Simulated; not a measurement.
Density of states of KIO₃ (R3m, a = 6.298 Å, b = 6.298 Å, c = 8.306 Å, α = 90.00°, β = 90.00°, γ = 120.00°), in states per eV and primitive cell, averaged over bins of 0.3 eV. All numbers below come from an electronic-structure code, DFT PBE, scalar-relativistic, plane waves, PAW.

Plane waves to 420 eV, a k mesh through Γ of 6×6×6 on the computed 5-atom cell and Gaussian smearing (0.02 eV); no spin polarisation.

The cell is relaxed at this level. The states (both spins) are summed by tetrahedra on a 9×9×9 mesh at the self-consistent density. Energies are bin centres; the table starts no lower than −8 eV and ends at 6 eV, or lower where the solved bands end.

The gap is 2.59 eV at this level, with the zero inside it.

```tsv
E − E_F (eV)	total	O 2p	I 5p	K 4s	O 2s
-7.30	3.18	1.75	1.15	0.03	0.21
-7.00	3.07	1.73	1.04	0.01	0.25
-6.70	2.12	1.21	0.68	0.01	0.18
-6.40	1.91	1.10	0.59	0.01	0.17
-6.10	1.85	1.07	0.54	0.01	0.17
-5.80	2.01	1.18	0.57	0.01	0.18
-5.50	2.17	1.25	0.65	0.02	0.19
-5.20	3.68	2.13	1.11	0.03	0.28
-4.90	0.00	0.00	0.00	0.00	0.00
-4.60	0.00	0.00	0.00	0.00	0.00
-4.30	0.00	0.00	0.00	0.00	0.00
-4.00	0.00	0.00	0.00	0.00	0.00
-3.70	5.16	4.76	0.05	0.16	0.01
-3.40	5.58	5.26	0.05	0.07	0.01
-3.10	3.37	3.20	0.03	0.02	0.01
-2.80	9.21	8.66	0.18	0.05	0.03
-2.50	8.24	7.82	0.13	0.02	0.01
-2.20	6.17	5.73	0.12	0.01	0.01
-1.90	1.82	1.46	0.14	0.01	0.01
-1.60	0.43	0.31	0.06	0.00	0.01
-1.30	0.03	0.02	0.01	0.00	0.00
-1.00	0.00	0.00	0.00	0.00	0.00
-0.70	0.00	0.00	0.00	0.00	0.00
-0.40	0.00	0.00	0.00	0.00	0.00
-0.10	0.00	0.00	0.00	0.00	0.00
0.20	0.00	0.00	0.00	0.00	0.00
0.50	0.00	0.00	0.00	0.00	0.00
0.80	0.00	0.00	0.00	0.00	0.00
1.10	0.00	0.00	0.00	0.00	0.00
1.40	0.13	0.04	0.08	0.00	0.01
1.70	0.54	0.16	0.30	0.00	0.04
2.00	1.19	0.38	0.65	0.00	0.08
2.30	1.63	0.54	0.86	0.01	0.11
2.60	2.15	0.75	1.06	0.03	0.14
2.90	1.85	0.66	0.88	0.04	0.11
3.20	1.63	0.58	0.75	0.06	0.09
3.50	1.90	0.63	0.81	0.17	0.11
3.80	2.01	0.66	0.83	0.22	0.11
4.10	1.78	0.64	0.79	0.08	0.07
4.40	3.15	1.14	1.40	0.15	0.10
4.70	1.90	0.70	0.89	0.07	0.05
5.00	0.12	0.05	0.06	0.00	0.00
5.30	0.01	0.00	0.00	0.00	0.00
5.60	2.04	0.46	0.27	0.89	0.02
```

The columns after the total are the main Löwdin projections on the occupied valence shells of the potentials; 2 others are left out. The rest of the total lies in those, in shells that are empty in the free atom, which aren't projected, and between the atoms.

Spin-orbit coupling is left out, which matters for the bands of heavy elements.

Cost: 1 run of about 1.1 core-minutes, on Arm Neoverse V2 (shared hosts).